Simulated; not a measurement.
**BePd: pressure against volume**

BePd, Pm-3m, a = 2.812 Å. The structure is a COD entry; whether it is the stable form wasn't checked. The program: r2SCAN, PAW, 500 eV, Γ-centred 14×14×14 mesh on 2 atoms, Gaussian smearing 0.10 eV; no spin polarisation. Symmetry fixes shape and atoms, so the cell is only scaled; pressure is positive in compression.

```tsv
V (Å³/atom)	P (GPa)
10.451	?
10.785	6.10
11.118	0.03
11.452	-5.09
11.785	-9.42
```

Question: Take V0 = 11.118 Å³/atom, count pressures from its P0 = 0.03 GPa, fit the third-order Birch–Murnaghan form to the other rows, and predict the missing pressure.

Answer: With the Eulerian strain f = ½[(V0/V)^(2/3) − 1] and y = (P − P0)/[3f(1 + 2f)^(5/2)], the form is the line y = B0 + 1.5 B0 (B0′ − 4) f. Rows (f, y): 0.01024, 187.8; -0.00977, 183.5; -0.01905, 182.2. Means f = -0.006193, y = 184.50; Σ(Δf)² = 0.0004481, ΣΔfΔy = 0.08738; the slope is their ratio. y = 185.7 + 195.0 f GPa, so B0 = 185.7 GPa and B0′ = 4 + 2 × (195.0)/(3 × 185.7) = 4.70. At V = 10.451, f = 0.02105, y = 189.80 and P = 13.32 GPa. The run gave 13.28 GPa, so the fit is 0.04 GPa too high, a small miss on the scale of the series. The form still works here, 33 % of the fitted range beyond its end.

Cost: 5 runs of about 0.65 core-minutes in all, on Arm Neoverse V2 (shared hosts).